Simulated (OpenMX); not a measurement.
Crystal: MoW.

```
W Mo
1.0
     1.57928   -2.23430    0.00000
     1.57928    2.23430    0.00000
     0.00000    0.00000    4.48659
W Mo
1 1
Cartesian
  1.5793 0.0000 2.2433
  0.0000 0.0000 0.0000
```

The cell comes from a database or a generator and needn't be the stable form of this composition.

Base run:

| Property | Result |
| --- | --- |
| Program | OpenMX 3.8.5 |
| Functional | PBE |
| Dispersion | D3(BJ) |
| Potentials or basis | OpenMX 2013 PBE set, W7.0-s3p2d2f1, Mo7.0-s3p2d2, grid cutoff 400 Ry |
| k mesh | 7 × 7 × 5 |
| Occupations | fermi-dirac, width 0.05 eV |
| Spin | no spin polarisation |

Its results: band gap on the k mesh none (metal or under the smearing width); pressure -3.2 GPa.

The run is repeated on the same cell with these changes: dispersion from D3(BJ) to none. What comes out?

Band gap on the k mesh none (metal or under the smearing width); pressure 4.2 GPa.

Dispersion adds attraction, which lowers the pressure at fixed volume and, as a term added to the energy, leaves the levels alone.

Caveats: the basis of atomic orbitals isn't converged, which shifts pressures, moduli and gaps; pairwise dispersion overbinds metals, which lowers pressure and volume (some runs).

Wall-clock times with 2 atoms in the input: PBE single point, 10 min; PBE+D3(BJ) single point, 10 min. They ran on one thread of Intel Xeon at 2.5 GHz (Skylake/Cascade Lake). This isn't a like-for-like benchmark. The hosts were shared with other jobs, which can slow a run.
